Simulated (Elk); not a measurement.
An Elk run on Al$_{2}$Pt with settings drawn from a wide range, so not all are converged; totals and levels move with the basis, and no second program has checked them. Computed with DFT, PBE, all-electron APW+lo, Dirac cores, scalar-relativistic bands in Elk 11.2.3 with local patches. Elk's input is in atomic units.

Command: `OMP_NUM_THREADS=1 elk` The run took 48 s on 1 thread of AMD EPYC 7R13 Processor (Zen 3), with other jobs on the host, peak memory 0.16 GiB.

```
tasks
  0
  110
  115
  195

xctype
  20

rgkmax
  7.5

gmaxvr
  18

lmaxapw
  12

lmaxo
  8

lmaxi
  3

nrmtscf
  1.5

nempty
  8

epspot
  1e-07

epsengy
  0.0001

maxscl
  100

swidth
  0.0005

stype
  0

lradstp
  4

mixtype
  3

hmaxvr
  4

tforce
  .true.

sppath
  './'

avec
  0.00000000000 5.54666211467 5.54666211467
  5.54666211467 0.00000000000 5.54666211467
  5.54666211467 5.54666211467 0.00000000000

atoms
  2
  'Al.in'
  2
  0.250000000000 0.250000000000 0.250000000000   0.000 0.000 0.000
  0.750000000000 0.750000000000 0.750000000000   0.000 0.000 0.000
  'Pt.in'
  1
  0.000000000000 0.000000000000 0.000000000000   0.000 0.000 0.000

ngridk
  10 10 10
```

Muffin-tin radii in the species files: Al 1.96, Pt 2.49 bohr.

The geometry is COD entry 9009032, unchecked; take it as a test cell. The listed cell was then made from it by scaling, straining or moving an atom.

Spin–orbit coupling is left out, though it moves levels of the heavy atoms by tenths of an eV or more.

**Question.** What does the run give?

**Answer.** It converged; total energy -18932.4574 Ha, charge error 0.0043 e; sphere charges Al1 10.83, Al2 10.83, Pt3 76.77 e; gap none; Al1 core levels 1s 1505.8, 2s 103.1 eV below the Fermi level; 16 SCF iterations.
